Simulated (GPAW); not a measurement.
A run of GPAW 26.7.0 is set up as follows.

run.py

```python
from ase.dft.bandgap import bandgap
from ase.io import read, write
from ase.units import GPa
from gpaw import GPAW, PW

atoms = read('Cr.xyz')
atoms.set_initial_magnetic_moments([3.0, 3.0])

calc = GPAW(mode=PW(600),
            xc='LDA',
            kpts={'size': (11, 11, 6), 'gamma': True},
            occupations={'name': 'methfessel-paxton', 'order': 0, 'width': 0.02},
            nbands=17,
            convergence={'density': 1e-05, 'energy': 1e-05},
            maxiter=150,
            txt='gpaw.txt')
atoms.calc = calc
energy = atoms.get_potential_energy()
forces = atoms.get_forces()
stress = atoms.get_stress()
calc.write('gs.gpw')
write('result.traj', atoms)
print(f'Energy: {energy:.6f} eV')
print('Forces (eV/A):')
print(forces.round(4))
print('Stress (GPa):', (stress / GPa).round(3))
print('Moments:', calc.get_magnetic_moments().round(3))
print('Fermi level:', round(calc.get_fermi_level(), 4), 'eV')
print(f'Gap: {bandgap(calc)[0]:.4f} eV, direct: {bandgap(calc, direct=True)[0]:.4f} eV')
```

Contents of Cr.xyz:

```xyz
2
Lattice="2.7140000000 0.0000000000 0.0000000000 -1.3570000000 2.3503929459 0.0000000000 0.0000000000 0.0000000000 4.4100000000" Properties=species:S:1:pos:R:3 pbc="T T T"
Cr     1.3570000001      0.7834643152      3.3075000000
Cr    -0.0000000001      1.5669286307      1.1025000000
```

Potentials or basis: the program's PAW data sets (release 1.2.1) made for this functional, pw.

Command:

```bash
$ OMP_NUM_THREADS=1 python run.py
```

(1) Estimate the site moments.

(2) Estimate the pressure.

## Answers

(1) Cr +0.75 μB.

(2) -38.2 GPa.

Caveat: the pressure on the cell as given is tens of GPa.

Timing: the LDA single point behind this (2 atoms in its input) took 70 s on one thread of Arm Neoverse V1. The host was shared with other jobs.
